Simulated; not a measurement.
**Band structure of HfRu**

```yaml
crystal:
  lattice:
    - [3.22513, 0.00000, 0.00000]
    - [0.00000, 3.22513, 0.00000]
    - [0.00000, 0.00000, 3.22513]
  atoms:
    - { symbol: Hf, position: [0.00000, 0.00000, 0.00000] }
    - { symbol: Ru, position: [0.50000, 0.50000, 0.50000] }
```

Atoms are numbered in the order listed.

The cell is the one relaxed in the Materials Project (mp-2802), not relaxed further here; entries there can be hypothetical.

No spin–orbit coupling, which matters for the heavy atoms here.

The calculation used DFT, LDA, all-electron LAPW, scalar-relativistic.

The runs use a Γ-centred 10×10×10 k mesh, Fermi–Dirac smearing of 0.05 eV, basis error target 1 meV/atom, no spin polarisation.

Points in fractions of the reciprocal vectors of this cell: Γ (0, 0, 0), X (0, 0.5, 0), M (0.5, 0.5, 0), R (0.5, 0.5, 0.5). The path joins them by straight lines in the order Γ–X–M–Γ–R–X–R–M; legs that retrace an earlier one aren't tabulated. Energies are in eV from the Fermi level.

Metal or insulator at this level of theory?

No gap opens: metallic or semimetallic.

Tabulate bands 30 to 37, counted from the lowest band of the run, along the path.


```csv
k (1/Å),point,band 30,band 31,band 32,band 33,band 34,band 35,band 36,band 37
0.00,Γ,-4.99,-4.99,-1.66,-1.66,-1.66,2.06,2.06,5.66
0.24,,-4.83,-4.74,-1.69,-1.69,-1.56,1.68,2.18,4.49
0.49,,-4.36,-4.15,-1.75,-1.75,-1.31,0.73,2.27,2.92
0.73,,-3.70,-3.69,-1.77,-1.77,-1.02,-0.37,1.66,1.83
0.97,X,-3.92,-3.27,-1.76,-1.76,-0.97,-0.89,1.15,1.42
1.22,,-3.99,-3.13,-2.01,-1.87,-1.50,-0.15,0.74,2.03
1.46,,-4.43,-2.55,-2.38,-2.30,-1.04,0.53,1.18,2.47
1.70,,-4.89,-3.02,-2.98,-0.98,0.42,0.50,2.13,2.38
1.95,M,-5.07,-3.19,-3.19,-0.01,0.69,1.31,1.31,2.82
2.29,,-4.65,-2.99,-2.65,-1.42,-0.77,1.14,1.99,2.18
2.64,,-4.14,-3.23,-2.46,-1.96,-1.48,1.22,1.51,2.14
2.98,,-4.65,-4.53,-1.90,-1.75,-1.35,1.67,2.07,3.47
3.33,Γ,-4.99,-4.99,-1.66,-1.66,-1.66,2.06,2.06,5.66
3.75,,-4.40,-4.40,-1.97,-1.97,-1.26,1.86,1.86,2.55
4.17,,-3.08,-3.08,-2.77,-2.71,-2.71,1.98,1.98,3.18
4.59,,-3.05,-3.05,-2.34,-2.12,-2.12,0.81,0.81,4.73
5.01,R,-2.96,-2.96,-1.85,-1.85,-1.85,0.06,0.06,6.23
5.36,,-3.28,-2.97,-2.36,-2.10,-1.34,0.27,0.70,4.76
5.70,,-3.69,-2.96,-2.89,-2.31,-1.23,0.59,1.43,2.46
6.05,,-3.85,-3.22,-2.45,-1.80,-1.60,0.35,0.84,1.53
6.39,X,-3.92,-3.27,-1.76,-1.76,-0.97,-0.89,1.15,1.42
7.77,R,-2.96,-2.96,-1.85,-1.85,-1.85,0.06,0.06,6.23
8.01,,-3.09,-3.09,-2.64,-1.41,-1.41,0.05,0.42,5.21
8.26,,-3.86,-3.20,-3.20,-0.43,-0.43,0.02,0.68,3.87
8.50,,-4.75,-3.21,-3.21,0.00,0.70,0.70,0.70,3.08
8.74,M,-5.07,-3.19,-3.19,-0.01,0.69,1.31,1.31,2.82
```

The run behind this (2 atoms in its input) took 61 s of wall time on one thread (processor not recorded). The program was a development build.
